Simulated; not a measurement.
Runs of the program on ThSi2. The structure is hexagonal, space group P6/mmm (No. 191). The conventional cell has a = 3.985 Å, b = 3.985 Å, c = 4.220 Å, α = 90.00°, β = 90.00°, γ = 120.00°. Around Th (site symmetry 6/mmm) lie 12 Si at 3.12 Å. Si (site symmetry -6m2) has 3 Si at 2.30 Å as nearest neighbours.

```tsv
task	level	U	cell	points for each segment of the path	hubbard projectors	double counting	gap on the mesh (eV)	pressure (GPa)	relaxed volume (Å³/atom)
band structure	PBE	-	as given	14	-	-	none	6.9	-
relaxation of cell and atoms	PBEsol	-	relaxed	-	-	-	none	0.0	19.89
relaxation of cell and atoms	LDA	-	relaxed	-	-	-	none	0.0	(a)
single point	LDA+U	Th f U = 2 eV	as given	-	ortho-atomic (the default)	fll (the default)	none	(b)	-
single point	LDA+U	Th f U = 5 eV	as given	-	ortho-atomic (the default)	fll (the default)	none	5.4	-
```

Alike in all rows: potentials or basis built-in PAW; no spin polarisation; k mesh 8 × 8 × 6; cutoff (eV) 420; smearing fermi-dirac 0.05 eV.

Estimate the missing entries.

(a) 19.57; (b) 2.9.

Caveats: spin-orbit coupling is left out, which moves the levels of the heavy elements; the PAW data sets come from PBE, with cores solved anew for the run's functional, which leaves a small shift of forces and pressure (some runs); the plane-wave basis is chosen anew once the cell has moved, so the energies of steps on either side of that aren't comparable (some runs); the magnetic or orbital state may not be the lowest (some runs); U without spin polarisation on a metal has little footing (some runs); the U is typed as a test and isn't derived for this compound (some runs).

A k mesh can miss the band edges, and the runs leave out spin-orbit coupling on Th.

A gap of «none» marks a metal or a gap under the smearing width.

Wall times with 3 atoms in the input: LDA+U single point (2 runs), 2.5 to 2.6 s each; PBE band structure, 2.7 s; LDA cell relaxation, 6.8 s; PBEsol cell relaxation, 7.5 s. They ran on 2 threads of Arm Neoverse V2. Launch command: `dft run input.yaml --threads 2 --pin off --max-ram 5632MiB --backend cpu --events-out ev --progress --plain --runs-dir out`. Each time covers all that its run computed. The hosts were shared, so the times are rough. The program was a development build.
